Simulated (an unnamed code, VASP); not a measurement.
# MgS (Niningerite): VASP beside the unnamed code

```
Mg S
1.0
    -0.00499    2.62308    2.66498
     2.52750    0.02993    2.63006
     2.57157    2.63223   -0.01414
Mg S
1 1
Direct
  0.98833 0.01610 0.99630
  0.50319 0.47569 0.51389
```

Alike in both runs: task single point; functional RPBE; dispersion D3(BJ); k mesh 4 × 4 × 4; no spin polarisation.

|  | VASP | unnamed code |
| --- | --- | --- |
| version | VASP 6.6.1 | unnamed code |
| potentials or method | VASP PAW PBE potentials, release 64 (Mg, S) | plane waves, PAW |
| plane-wave cutoff (eV) | 520 | 540 |
| occupations | gaussian, width 0.01 eV | fixed |
| valence electrons in the cell | 8 | 16 |

```tsv
	VASP	unnamed code	unnamed code less VASP
pressure (GPa)	-12.8	-12.4	+0.38
largest component of the traceless stress (GPa)	2.46	2.48	+0.026
rms of the force components (eV/Å)	0.238	0.239	+0.0011
dispersion energy (meV/atom)	-1412.6	-1412.6	-0.06
```

Atom by atom the forces differ by 0.001 eV/Å (rms over components). The two sets of potentials don't hold the same shells in valence. The unnamed code warned: «stress_scf_threshold_loose».

Caveats: the k mesh is coarse (spacing up to 0.53 Å⁻¹), so the values aren't converged; the PAW data sets were made with another functional, which shifts forces and pressure a little (VASP). A k mesh can miss the band edges.

Run times:

- unnamed code: 1.9 s of wall time on 1 thread of an Arm Neoverse V1.

Each time is that of a single run on a host shared with other jobs, which can slow it. A time includes anything else that the run computed. The unnamed code was a development build.
